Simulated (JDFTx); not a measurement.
# P2W (P1) in JDFTx: single point with PBEsol

Aim: the single point of P2W with PBEsol.

Program: JDFTx 1.7.0 (patched build). These are calculated values, not measurements. Logs are shortened: lines on timing, memory, paths and dates and some standing lists are left out, and cuts for length are marked. The log counts tension as positive stress, the text compression.

### 1 The cell of the first run

The typed cell holds 6 atoms: a = 5.800 Å, b = 5.800 Å, c = 4.973 Å, α = 90.00°, β = 90.00°, γ = 148.33°.

### 2 Single point, PBEsol (atoms moved at random, drawn with an rms of 0.05 Å)

File P2W.in:

```
lattice \
    2.9903971059     2.9903971059     0.0000000000 \
  -10.5445772891    10.5445772891     0.0000000000 \
    0.0000000000     0.0000000000     9.3979859630
coords-type Lattice
ion W      0.0664190000     0.8873430000     0.4955150000 1
ion W      0.9208680000     0.1049630000    -0.0080840000 1
ion P      0.2823970000     0.6917490000     0.2965710000 1
ion P      0.6940220000     0.2972650000     0.8041200000 1
ion P      0.4252230000     0.5571490000     0.6021020000 1
ion P      0.5682500000     0.4300190000     0.1199810000 1

ion-species pseudo/W.upf
ion-species pseudo/P.upf
elec-cutoff 37 296
elec-ex-corr gga-PBEsol
kpoint-folding 9 9 6
elec-smearing Fermi 0.0018374661
elec-n-bands 32
electronic-SCF nIterations 100 energyDiffThreshold 1e-09
electronic-minimize nIterations 30 energyDiffThreshold 1e-7
converge-empty-states yes
forces-output-coords Cartesian

dump-name run.$VAR
dump End Ecomponents EigStats BandEigs Kpoints Forces Stress ElecDensity Dtot KEdensity
```

Potentials or basis: PseudoDojo-SR-PBEsol-0.4.1-standard with smoothed tails.

Run with:

```sh
$ jdftx -c 1 -i P2W.in -o P2W.out
```

Standard output:

```text
*************** JDFTx 1.7.0 (patched build) ***************

Input parsed successfully to the following command list (including defaults):
[... the input with its defaults ...]

---------- Setting up symmetries ----------

Non-trivial transmission matrix:
[   1   0   0  ]
[   1   1   0  ]
[   0   0   1  ]
with reduced lattice vectors:
[      5.980794      2.990397      0.000000  ]
[      0.000000     10.544577      0.000000  ]
[      0.000000      0.000000      9.397986  ]

Found 8 point-group symmetries of the bravais lattice
Found 1 space-group symmetries with basis
Applied RMS atom displacement 0 bohrs to make symmetries exact.

---------- Initializing the Grid ----------
R =
[       2.9904       2.9904            0  ]
[     -10.5446      10.5446            0  ]
[            0            0      9.39799  ]
unit cell volume = 592.683
G =
[    1.05056  -0.297934          0  ]
[    1.05056   0.297934         -0  ]
[         -0          0   0.668567  ]
Minimum fftbox size, Smin = [  88  88  76  ]
Chosen fftbox size, S = [  90  90  80  ]

---------- Initializing tighter grid for wavefunction operations ----------
R =
[       2.9904       2.9904            0  ]
[     -10.5446      10.5446            0  ]
[            0            0      9.39799  ]
unit cell volume = 592.683
G =
[    1.05056  -0.297934          0  ]
[    1.05056   0.297934         -0  ]
[         -0          0   0.668567  ]
Minimum fftbox size, Smin = [  64  64  52  ]
Chosen fftbox size, S = [  64  64  54  ]

---------- Exchange Correlation functional ----------
Initalized PBEsol GGA exchange.
Initalized PBEsol GGA correlation.

---------- Setting up pseudopotentials ----------
Width of ionic core gaussian charges (only for fluid interactions / plotting) set to 0

Reading pseudopotential file 'pseudo/W.upf':
  'W' pseudopotential, 'PBESOL' functional
  Generated using ONCVPSP code by D. R. Hamann
  14 valence electrons, 4 orbitals, 8 projectors, 1001 radial grid points, with lMax = 3
    5S    l: 0   occupation:  2.0   eigenvalue: -2.907164
    5P    l: 1   occupation:  6.0   eigenvalue: -1.588366
    5D    l: 2   occupation:  4.0   eigenvalue: -0.165815
    6S    l: 0   occupation:  2.0   eigenvalue: -0.211168
  Core radius for overlap checks: 2.00 bohrs.

Reading pseudopotential file 'pseudo/P.upf':
  'P' pseudopotential, 'PBESOL' functional
  Generated using ONCVPSP code by D. R. Hamann
  5 valence electrons, 2 orbitals, 6 projectors, 1001 radial grid points, with lMax = 2
    3S    l: 0   occupation:  2.0   eigenvalue: -0.511448
    3P    l: 1   occupation:  3.0   eigenvalue: -0.201377
  Core radius for overlap checks: 1.66 bohrs.

Initialized 2 species with 6 total atoms.

Folded 1 k-points by 9x9x6 to 486 k-points.

---------- Setting up k-points, bands, fillings ----------
Adding inversion symmetry to k-mesh for non-inversion-symmetric unit cell.
Reduced to 244 k-points under symmetry.
Computing the number of bands and number of electrons
Calculating initial fillings.
nElectrons:  48.000000   nBands: 32   nStates: 244

----- Setting up reduced wavefunction bases (one per k-point) -----
average nbasis = 6371.409 , ideal nbasis = 6371.173

---------- Setting up ewald sum ----------
Optimum gaussian width for ewald sums = 2.485950 bohr.
Real space sum over 1521 unit cells with max indices [  6  6  4  ]
Reciprocal space sum over 4335 terms with max indices [  8  8  7  ]

---------- Allocating electronic variables ----------
Initializing wave functions:  linear combination of atomic orbitals
W pseudo-atom occupations:   s ( 2 2 )  p ( 6 )  d ( 4 )
P pseudo-atom occupations:   s ( 2 )  p ( 3 )
	FillingsUpdate:  mu: +0.620017841  nElectrons: 48.000000
LCAOMinimize: Iter:   0  F: -164.3550692575653898  |grad|_K:  3.652e-04  alpha:  1.000e+00
	FillingsUpdate:  mu: +0.604842111  nElectrons: 48.000000
LCAOMinimize: Iter:   1  F: -164.3612998942724062  |grad|_K:  1.213e-04  alpha:  2.940e-01  linmin:  3.889e-02  cgtest: -1.041e-01
	FillingsUpdate:  mu: +0.604985597  nElectrons: 48.000000
[... 10 lines of inner loops ...]
LCAOMinimize: Iter:   7  F: -164.3622764679607542  |grad|_K:  1.027e-06  alpha:  2.663e-01  linmin: -3.557e-05  cgtest: -9.642e-04
	FillingsUpdate:  mu: +0.606231859  nElectrons: 48.000000
LCAOMinimize: Iter:   8  F: -164.3622765334567930  |grad|_K:  3.132e-07  alpha:  3.717e-01  linmin: -4.621e-06  cgtest: -1.510e-05
LCAOMinimize: Converged (|Delta F|<1.000000e-06 for 2 iters).

-------- Electronic minimization -----------
Will mix electronic density at each iteration.
	FillingsUpdate:  mu: +0.606231859  nElectrons: 48.000000
	FillingsUpdate:  mu: +0.578165113  nElectrons: 48.000000
SCF: Cycle:  0   F: -164.685468809891688   dF: -3.232e-01   |Residual|: 1.794e-01   |deigs|: 2.099e-02
	FillingsUpdate:  mu: +0.567270389  nElectrons: 48.000000
SCF: Cycle:  1   F: -164.724760603988472   dF: -3.929e-02   |Residual|: 8.813e-02   |deigs|: 1.752e-02
	FillingsUpdate:  mu: +0.565590677  nElectrons: 48.000000
SCF: Cycle:  2   F: -164.731229778075289   dF: -6.469e-03   |Residual|: 2.345e-02   |deigs|: 3.893e-03
	FillingsUpdate:  mu: +0.564731785  nElectrons: 48.000000
SCF: Cycle:  3   F: -164.731691322278266   dF: -4.615e-04   |Residual|: 9.190e-03   |deigs|: 1.379e-03
	FillingsUpdate:  mu: +0.564883259  nElectrons: 48.000000
SCF: Cycle:  4   F: -164.731871146317076   dF: -1.798e-04   |Residual|: 3.798e-03   |deigs|: 5.565e-04
	FillingsUpdate:  mu: +0.564886464  nElectrons: 48.000000
SCF: Cycle:  5   F: -164.731898603615377   dF: -2.746e-05   |Residual|: 1.014e-03   |deigs|: 1.921e-04
	FillingsUpdate:  mu: +0.564855292  nElectrons: 48.000000
SCF: Cycle:  6   F: -164.731901559607877   dF: -2.956e-06   |Residual|: 3.024e-04   |deigs|: 9.123e-05
	FillingsUpdate:  mu: +0.564882012  nElectrons: 48.000000
SCF: Cycle:  7   F: -164.731902486942857   dF: -9.273e-07   |Residual|: 1.053e-04   |deigs|: 5.609e-05
	FillingsUpdate:  mu: +0.564878094  nElectrons: 48.000000
SCF: Cycle:  8   F: -164.731902887166939   dF: -4.002e-07   |Residual|: 3.565e-05   |deigs|: 3.816e-05
	FillingsUpdate:  mu: +0.564875098  nElectrons: 48.000000
SCF: Cycle:  9   F: -164.731903050311757   dF: -1.631e-07   |Residual|: 1.562e-05   |deigs|: 3.118e-05
	FillingsUpdate:  mu: +0.564874790  nElectrons: 48.000000
SCF: Cycle: 10   F: -164.731903129747252   dF: -7.944e-08   |Residual|: 1.067e-05   |deigs|: 2.833e-05
	FillingsUpdate:  mu: +0.564874381  nElectrons: 48.000000
SCF: Cycle: 11   F: -164.731903161588377   dF: -3.184e-08   |Residual|: 5.361e-06   |deigs|: 2.497e-05
	FillingsUpdate:  mu: +0.564873970  nElectrons: 48.000000
SCF: Cycle: 12   F: -164.731903177296914   dF: -1.571e-08   |Residual|: 2.094e-06   |deigs|: 3.273e-05
	FillingsUpdate:  mu: +0.564873782  nElectrons: 48.000000
SCF: Cycle: 13   F: -164.731903182894229   dF: -5.597e-09   |Residual|: 1.989e-06   |deigs|: 2.008e-05
	FillingsUpdate:  mu: +0.564873540  nElectrons: 48.000000
SCF: Cycle: 14   F: -164.731903186145360   dF: -3.251e-09   |Residual|: 1.071e-06   |deigs|: 3.113e-05
	FillingsUpdate:  mu: +0.564873403  nElectrons: 48.000000
SCF: Cycle: 15   F: -164.731903187003212   dF: -8.579e-10   |Residual|: 4.507e-07   |deigs|: 1.753e-05
	FillingsUpdate:  mu: +0.564873432  nElectrons: 48.000000
SCF: Cycle: 16   F: -164.731903187614648   dF: -6.114e-10   |Residual|: 1.096e-06   |deigs|: 2.905e-05
SCF: Converged (|Delta E|<1.000000e-09 for 2 iters).

Setting wave functions to eigenvectors of Hamiltonian
Converging empty states (this may take a while):
EmptyStates: None of the convergence criteria satisfied.
|deigs|: 1.812e-04

# Stress tensor in Cartesian coordinates [Eh/a0^3]:
[  3.30667e-05  2.53116e-05 -1.67047e-05  ]
[  2.53116e-05  1.30861e-05 -4.16857e-05  ]
[ -1.67047e-05 -4.16857e-05  3.24258e-05  ]

# Ionic positions in lattice coordinates:
ion W   0.066419000000000   0.887343000000000   0.495515000000000 1
ion W   0.920868000000000   0.104963000000000  -0.008084000000000 1
ion P   0.282397000000000   0.691749000000000   0.296571000000000 1
ion P   0.694022000000000   0.297265000000000   0.804120000000000 1
ion P   0.425223000000000   0.557149000000000   0.602102000000000 1
ion P   0.568250000000000   0.430019000000000   0.119981000000000 1

# Forces in Cartesian coordinates:
force W   0.022007810283718  -0.023114784717641   0.004445706651763 1
force W  -0.019921812470776   0.012138842857416   0.004540729795466 1
force P   0.004610317858111  -0.007884081594324  -0.005861727395504 1
force P  -0.001982984586849  -0.013203808197885  -0.011007685229953 1
force P  -0.001151080275587   0.024743704812113   0.015317644497503 1
force P  -0.003560132503723   0.007325074060949  -0.007438698845371 1

# Energy components:
   Eewald =     -132.7527539199203659
       EH =       29.8804128736640031
     Eloc =     -115.8669004372660396
      Enl =       29.3319726243322627
      Exc =      -41.3933673557417166
 Exc_core =       14.7159437082127198
       KE =       51.3531654441246772
-------------------------------------
     Etot =     -164.7315270625944663
       TS =        0.0003761250201711
-------------------------------------
        F =     -164.7319031876146482

IonicMinimize: Iter:   0  F: -164.731903187614648  |grad|_K:  1.289e-02
IonicMinimize: None of the convergence criteria satisfied after 0 iterations.

#--- Lowdin population analysis ---
# oxidation-state W +0.098 +0.142
# oxidation-state P -0.016 -0.004 +0.165 +0.158

Dumping 'run.eigStats' ...
	eMin: -2.158886 at state 0 ( [ +0.000000 +0.000000 +0.000000 ] spin 0 )
	HOMO: +0.564723 at state 47 ( [ +0.111111 +0.333333 +0.166667 ] spin 0 )
	mu  : +0.564873
	LUMO: +0.564918 at state 99 ( [ +0.222222 +0.222222 -0.166667 ] spin 0 )
	eMax: +0.760642 at state 225 ( [ +0.444444 -0.444444 -0.166667 ] spin 0 )
	HOMO-LUMO gap: +0.000195
	Optical gap  : +0.012380 at state 184 ( [ +0.333333 -0.111111 +0.000000 ] spin 0 )
WARNING: the last solve of the electrons (or of bands or displaced states from it) ended unconverged.
Done!
```

It took 40 min on 1 thread of Intel Xeon 6975P-C (Granite Rapids), shared host; peak memory 4.2 GiB.

Results:

```
Free energy            : -4482.5834 eV
Pressure               : -0.8 GPa
Largest force          : 1.657 eV/Å
Band gap on the k mesh : none (metal or under the smearing width)
```

Forces in eV/Å, atoms in the order of the input:
```
W    1.132 -1.189  0.229
W   -1.024  0.624  0.233
P    0.237 -0.405 -0.301
P   -0.102 -0.679 -0.566
P   -0.059  1.272  0.788
P   -0.183  0.377 -0.383
```

Stress tensor (GPa, compression positive):
```
-0.97 -0.74  0.49
-0.74 -0.39  1.23
 0.49  1.23 -0.95
```

Caveat: the empty levels aren't tightly converged. Spin-orbit coupling is left out, which matters for the levels of W.
